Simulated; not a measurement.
A (001) slab of ReSe2 (P-1 (No. 2)), 6 planes, outer planes Se (top) and Se (bottom), with 24 atoms (Re8Se16) in a surface cell of A = 38.130 Å², as cut from the bulk:

```
CELL_PARAMETERS angstrom
6.53173 0.00000 0.00000
-3.19944 5.83773 0.00000
0.00000 0.00000 25.06689
ATOMIC_POSITIONS crystal
Se 0.19103 0.86447 0.29920
Se 0.73323 0.91845 0.30764
Se 0.69030 0.37021 0.31756
Se 0.23113 0.40507 0.32448
Re 0.47937 0.98992 0.37170
Re 0.05955 0.01748 0.37304
Re 0.03441 0.59962 0.37475
Re 0.61459 0.62718 0.37608
Se 0.86283 0.21203 0.42331
Se 0.40366 0.24688 0.43022
Se 0.36073 0.69864 0.44015
Se 0.90293 0.75262 0.44859
Se 0.55569 0.07017 0.55141
Se 0.09789 0.12415 0.55985
Se 0.05495 0.57591 0.56978
Se 0.59578 0.61077 0.57669
Re 0.84402 0.19562 0.62392
Re 0.42421 0.22318 0.62525
Re 0.39906 0.80531 0.62696
Re 0.97925 0.83287 0.62830
Se 0.22749 0.41772 0.67552
Se 0.76832 0.45258 0.68244
Se 0.72538 0.90434 0.69236
Se 0.26758 0.95832 0.70080
```

Level of theory: DFT LDA, scalar-relativistic, plane waves, PAW. Cutoff 420 eV; k points 5×5×1 on the computed 24-atom cell (Γ-centred); Gaussian smearing, width 0.05 eV; no spin polarisation.

Against the same 24 atoms in the bulk, the slab as cut lies 0.436 eV higher and the relaxed slab 0.434 eV higher.

Task: Work out the surface energy before and after relaxation.

Result: The slab has two faces, so γ = (E_slab − N·E_bulk)/(2A), the mean of both. As cut: 0.436/(2 × 38.130) = 0.0057 eV/Å², and 1 eV/Å² = 16.02 J/m², so γ = 0.09 J/m². Relaxed: 0.434/(2 × 38.130) = 0.0057 eV/Å² = 0.09 J/m². Relaxation recovers 0.5 % of the cost of cutting.

Task: What is the ideal work of this cut, per area?

Result: Griffith's ideal work is 2γ: 0.18 J/m², whether the new faces relax or not. One thickness was run, 6 planes, so γ can still shift with it.

The bulk is built of layers, whose weak binding this functional, without a dispersion correction, describes poorly; a cut between them costs what that binding gives, so this γ is rough.

Wall times, where recorded: LDA cell relaxation (12 atoms), 12 s on 8 threads; LDA single point (2 runs, 12 to 24 atoms), 32 s to 2.5 min each on 4 to 8 threads; LDA relaxation (24 atoms), 6.5 min on 4 threads. They ran on AMD EPYC 9R45 (Zen 5) or Intel Xeon Platinum 8488C (Sapphire Rapids). Launch command of the longest: `dft run input.yaml --threads 4 --pin off --max-ram 8192MiB --backend cpu --events-out ev --progress --plain --runs-dir out`. This isn't a like-for-like benchmark. The hosts were shared, and the program was a development build.
